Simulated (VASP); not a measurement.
# Mg3Sb2 (P-3m1) in VASP: settings compared, part 3 of 3

VASP 6.6.1.

**6. Relaxation of cell and atoms, revPBE**

The input, INCAR:

```
PREC     = Accurate       # precision mode
ENCUT    = 600            # plane-wave cutoff, eV
EDIFF    = 1E-6           # SCF threshold, eV
ISMEAR   = -1             # smearing method
SIGMA    = 0.05           # smearing width, eV
LREAL    = False          # projectors in reciprocal space
LASPH    = True           # aspherical terms in the spheres
NELM     = 80             # most SCF steps
ALGO     = Normal         # electronic algorithm
ISIF     = 3              # what is computed and relaxed
LWAVE    = False          # write WAVECAR
LCHARG   = False          # write CHGCAR
GGA      = RE             # functional
IBRION   = 2              # ionic algorithm
NSW      = 40             # ionic steps
EDIFFG   = -0.005         # ionic threshold
```

The input, KPOINTS:

```
regular mesh
0
Gamma
  7 7 4
```

The input, POSCAR:

```
Mg3Sb2
1.0
    4.5820000000      0.0000000000      0.0000000000
   -2.2910000000      3.9681284001      0.0000000000
    0.0000000000      0.0000000000      7.2440000000
Sb Mg
2 3
Direct
    0.6666666667      0.3333333333      0.7650000000
    0.3333333333      0.6666666667      0.2350000000
    0.0000000000      0.0000000000      0.0000000000
    0.6666666667      0.3333333333      0.3700000000
    0.3333333333      0.6666666667      0.6300000000
```

Potentials or basis: VASP PAW PBE potentials, release 64 (Sb, Mg).

The run is started by

```bash
cat potpaw_PBE.64/Sb/POTCAR potpaw_PBE.64/Mg/POTCAR > POTCAR
mpirun -np 1 vasp_std > vasp.out
```

OUTCAR:

```text
PREC = Accurate
   ENCUT = 600
   EDIFF = 1E-6
   ISMEAR = -1
   LREAL = False
   LASPH = True
   NELM = 80
   ISIF = 3
   GGA = RE
   IBRION = 2
   NSW = 40
   EDIFFG = -0.005

 ion  position               nearest neighbor table
   1  0.667  0.333  0.765-   5 2.82   5 2.82   5 2.82   4 2.86   3 3.15   3 3.15   3 3.15
   2  0.333  0.667  0.235-   4 2.82   4 2.82   4 2.82   5 2.86   3 3.15   3 3.15   3 3.15
   3  0.000  0.000  0.000-   1 3.15   2 3.15   2 3.15   1 3.15   1 3.15   2 3.15
   4  0.667  0.333  0.370-   2 2.82   2 2.82   2 2.82   1 2.86   5 3.25   5 3.25   5 3.25
   5  0.333  0.667  0.630-   1 2.82   1 2.82   1 2.82   2 2.86   4 3.25   4 3.25   4 3.25

  LATTYP: Found a hexagonal cell.
 ALAT       =     4.5820000000
 C/A-ratio  =     1.5809690092

  Lattice vectors:

 A1 = (   4.5820000000,   0.0000000000,   0.0000000000)
 A2 = (  -2.2910000000,   3.9681284001,   0.0000000000)
 A3 = (   0.0000000000,   0.0000000000,   7.2440000000)

Analysis of symmetry for initial positions (statically):
=====================================================================
 Subroutine PRICEL returns:
 Original cell was already a primitive cell.

 Routine SETGRP: Setting up the symmetry group for a
 hexagonal supercell.

 Subroutine GETGRP returns: Found 12 space group operations
 (whereof 12 operations were pure point group operations)
 out of a pool of 24 trial point group operations.

The static configuration has the point symmetry D_3d.

Analysis of symmetry for dynamics (positions and initial velocities):
=====================================================================
 Subroutine PRICEL returns:
 Original cell was already a primitive cell.

 Routine SETGRP: Setting up the symmetry group for a
 hexagonal supercell.

 Subroutine GETGRP returns: Found 12 space group operations
 (whereof 12 operations were pure point group operations)
 out of a pool of 24 trial point group operations.

The dynamic configuration has the point symmetry D_3d.

 Subroutine INISYM returns: Found 12 space group operations
 (whereof 12 operations are pure point group operations),
 and found     1 'primitive' translations

----------------------------------------------------------------------------------------

                                     Primitive cell

  volume of cell :     131.7101

  direct lattice vectors                    reciprocal lattice vectors
     4.582000000  0.000000000  0.000000000     0.218245308  0.126003987  0.000000000
    -2.291000000  3.968128400  0.000000000     0.000000000  0.252007974  0.000000000
     0.000000000  0.000000000  7.244000000     0.000000000  0.000000000  0.138045279

  length of vectors
     4.582000000  4.582000000  7.244000000     0.252007974  0.252007974  0.138045279

  position of ions in fractional coordinates (direct lattice)
     0.666666667  0.333333333  0.765000000
     0.333333333  0.666666667  0.235000000
     0.000000000  0.000000000  0.000000000
     0.666666667  0.333333333  0.370000000
     0.333333333  0.666666667  0.630000000

  ion indices of the primitive-cell ions
   primitive index   ion index
                 1           1
                 2           2
                 3           3
                 4           4
                 5           5

[... 65 lines left out ...]
   ISPIN  =      1    spin polarized calculation?
   LNONCOLLINEAR =      F non collinear calculations
   LSORBIT =      F    spin-orbit coupling
   LASPH  =      T    aspherical Exc in radial PAW
   ENCUT  =  600.0 eV  44.10 Ry    6.64 a.u.   9.15  9.15 14.47*2*pi/ulx,y,z
   NELM   =     80;   NELMIN=  2; NELMDL= -5     # of ELM steps
   EDIFF  = 0.1E-05   stopping-criterion for ELM
   LREAL  =      F    real-space projection
   EDIFFG = -.5E-02   stopping-criterion for IOM
   NSW    =     40    number of steps for IOM
   IBRION =      2    ionic relax: 0-MD 1-quasi-New 2-CG
   NFREE  =      1    steps in history (QN), initial steepest desc. (CG)
   ISIF   =      3    stress and relaxation
   ISYM   =      2    0-nonsym 1-usesym 2-fastsym
   POTIM  = 0.5000    time-step for ionic-motion
   TEBEG  =    0.0;   TEEND  =   0.0 temperature during run
   PSTRESS=    0.0 pullay stress
   NELECT =      16.0000    total number of electrons
   NUPDOWN=      -1.0000    fix difference up-down
   EMIN   =  10.00;   EMAX   =-10.00  energy-range for DOS
   EFERMI =   0.00;   METHOD = LEGACY
   ISMEAR =    -1;   SIGMA  =   0.05  broadening in eV -4-tet -1-fermi 0-gaus
   EFERMI_NEDOS =   21; number of points for ismear=-14 and -15
   IALGO  =     38    algorithm
   IMIX   =      4    mixing-type and parameters
     AMIX     =   0.40;   BMIX     =  1.00
     AMIX_MAG =   1.60;   BMIX_MAG =  1.00
  volume/ion in A,a.u.               =      26.34       177.76
  Fermi-wavevector in a.u.,A,eV,Ry     =   0.810790  1.532171  8.944205  0.657381
  Thomas-Fermi vector in A             =   1.920030
   LORBIT       =      0    0 simple, 1 ext, 2 COOP (PROOUT), +10 PAW based schemes
   GGA     = RE    functional components
   LHFCALC =     F    Hartree Fock is set to
   AEXX    =    0.0000 exact exchange contribution
   IVDW    =     0    specifies the selected vdW correction
   LEPSILON=     F    determine dielectric tensor
   LRPA    =     F    only Hartree local field effects (RPA)
 conjugate gradient relaxation of ions
 non-spin polarized calculation
  energy-cutoff  :      600.00
  volume of cell :      131.71
 maximum number of plane-waves:      4408
 NGX is ok and might be reduce to    40
   NGX = 19   NGY = 19   NGZ = 29

--------------------------------------- Ionic step        1  -------------------------------------------

 number of electron      16.0000000 magnetization

 Free energy of the ion-electron system (eV)
  ---------------------------------------------------
  ext. energy  EPLUGINS =         0.00000000
  ---------------------------------------------------
  free energy    TOTEN  =       -13.53071584 eV

  energy without entropy =      -13.53040608  energy(sigma->0) =      -13.53056096

------------------------ aborting loop because EDIFF is reached ----------------------------------------

  FORCE on cell =-STRESS in cart. coord.  units (eV):
  Direction    XX          YY          ZZ          XY          YZ          ZX
  --------------------------------------------------------------------------------------
  -------------------------------------------------------------------------------------
  Total        1.3905526      1.3905526      1.9266491      0.0000000      0.0000000      0.0000000
  in kB       16.9152633     16.9152633     23.4365652      0.0000000      0.0000000      0.0000000
  external PRESSURE =      19.0890306 kB  Pullay stress =       0.0000000 kB
[... 299 lines left out ...]
--------------------------------------- Ionic step        9  -------------------------------------------

 number of electron      16.0000000 magnetization

 Free energy of the ion-electron system (eV)
  ---------------------------------------------------
  ext. energy  EPLUGINS =         0.00000000
  ---------------------------------------------------
  free energy    TOTEN  =       -13.59040542 eV

  energy without entropy =      -13.58947515  energy(sigma->0) =      -13.58994028

 E-fermi :   4.3248     XC(G=0):  -8.5802

 val. band max:        4.2594084705   @ k =   0.0000   0.0000   0.0000
 cond. band min:       4.4838348549   @ k =   0.0000   0.4286   0.2500
 fundamental gap:      0.2244263844
 Fermi energy:         4.3248343939

 k-point     1 :       0.0000    0.0000    0.0000
  band No.  band energies     occupation
      1      -5.8560      2.00000
      2      -4.6806      2.00000
      3      -0.4983      2.00000
      4       3.1882      2.00000
      5       3.1882      2.00000
      6       3.8669      1.99979
      7       3.8669      1.99979
      8       4.2594      1.57453
      9       5.2324      0.00000
     10       5.4343      0.00000
     11       7.2815      0.00000
     12       7.2815      0.00000
[... 331 lines left out ...]
 k-point    24 :       0.4286   -0.0000    0.5000
  band No.  band energies     occupation
      1      -4.6992      2.00000
      2      -4.6338      2.00000
      3      -0.3860      2.00000
      4      -0.0593      2.00000
      5       2.4991      2.00000
      6       2.5528      2.00000
      7       2.7068      2.00000
      8       2.7731      2.00000
      9       4.7152      0.00081
     10       5.7037      0.00000
     11       6.1073      0.00000
     12       6.6323      0.00000

 [... further k-points ...]

------------------------ aborting loop because EDIFF is reached ----------------------------------------

  FORCE on cell =-STRESS in cart. coord.  units (eV):
  Direction    XX          YY          ZZ          XY          YZ          ZX
  --------------------------------------------------------------------------------------
  -------------------------------------------------------------------------------------
  Total        0.0197788      0.0197788      0.0218233      0.0000000      0.0000000     -0.0000000
  in kB        0.2331856      0.2331856      0.2572893      0.0000000      0.0000000     -0.0000000
  external PRESSURE =       0.2412202 kB  Pullay stress =       0.0000000 kB
[... 20 lines left out ...]
  FREE ENERGIE OF THE ION-ELECTRON SYSTEM (eV)
  ---------------------------------------------------
  free  energy   TOTEN  =       -13.5904054217 eV

  energy  without entropy=      -13.5894751459  energy(sigma->0) =      -13.58994028

 reached required accuracy - stopping structural energy minimisation
```

It took 2.4 min on 1 thread of AMD EPYC 9R45 (Zen 5), shared host; peak memory 0.31 GiB.

Results:

```yaml
Free_energy: -13.5904 eV
Relaxed_volume: 27.18 Å³/atom
Relaxed_cell: a = 4.631 Å, b = 4.631 Å, c = 7.317 Å, α = 90.00°, β = 90.00°, γ = 120.00°
Space_group_after_relaxing_to_0.05_Å: P-3m1 (No. 164)
Energy_gained_by_relaxing: 11.9 meV/atom
Ionic_steps: 9
Pressure_after_relaxing: 0.0 GPa
Band_gap_on_the_k_mesh: 0.22 eV, indirect (least direct gap 0.97 eV)
```

Step by step:
| step | energy change (eV) | largest force (eV/Å) | pressure (GPa) | volume (Å³) |
| --- | --- | --- | --- | --- |
| 1 | 0.0000 | 0.5298 | 1.91 | 131.71 |
| 2 | -0.0494 | 0.1976 | -0.31 | 137.78 |
| 3 | -0.0494 | 0.2004 | -0.29 | 137.72 |
| 4 | -0.0544 | 0.1430 | -0.17 | 137.10 |
| 5 | -0.0586 | 0.0453 | 0.05 | 136.04 |
| 6 | -0.0587 | 0.0258 | 0.09 | 135.82 |
| 7 | -0.0596 | 0.0047 | -0.02 | 136.07 |
| 8 | -0.0596 | 0.0077 | -0.05 | 136.15 |
| 9 | -0.0597 | 0.0013 | 0.02 | 135.90 |

Final structure:
```
CELL_PARAMETERS angstrom
4.63112 0.00000 0.00000
-2.31556 4.01066 0.00000
0.00000 0.00000 7.31656
ATOMIC_POSITIONS crystal
Sb 0.66667 0.33333 0.77401
Sb 0.33333 0.66667 0.22599
Mg 0.00000 0.00000 0.00000
Mg 0.66667 0.33333 0.36755
Mg 0.33333 0.66667 0.63245
```

Caveat: the PAW data sets were made with another functional, which shifts forces and pressure a little; spin-orbit coupling is left out, which moves the levels of the heavy elements; an odd mesh through Γ misses points on the zone boundary, where band edges often lie.

**7. The runs side by side**

```csv
task,level,cell,cutoff (eV),smearing,gap on the mesh (eV),pressure (GPa),relaxed volume (Å³/atom),largest force (eV/Å)
relaxation of cell and atoms,BEEF-vdW,relaxed,600,fermi-dirac 0.05 eV,0.24,0.0,26.92,0.01
relaxation of cell and atoms,vdW-DF,relaxed,600,fermi-dirac 0.05 eV,0.30,0.0,27.50,-
single point,PBE,as given,520,gaussian 0.011 eV,0.34,1.0,-,0.50
relaxation of cell and atoms,RPBE,relaxed,600,fermi-dirac 0.05 eV,0.23,0.0,27.34,-
relaxation of cell and atoms,revPBE,relaxed,600,fermi-dirac 0.05 eV,0.22,0.0,27.18,-
```

Alike in all rows: potentials or basis VASP PAW PBE potentials, release 64 (Sb, Mg); no spin polarisation; k mesh 7 × 7 × 4.

Caveats: spin-orbit coupling is left out, which moves the levels of the heavy elements; an odd mesh through Γ misses points on the zone boundary, where band edges often lie; the PAW data sets were made with another functional, which shifts forces and pressure a little (some runs).

Total energies depend on the potentials used, so only differences within one code and one set of settings carry meaning.
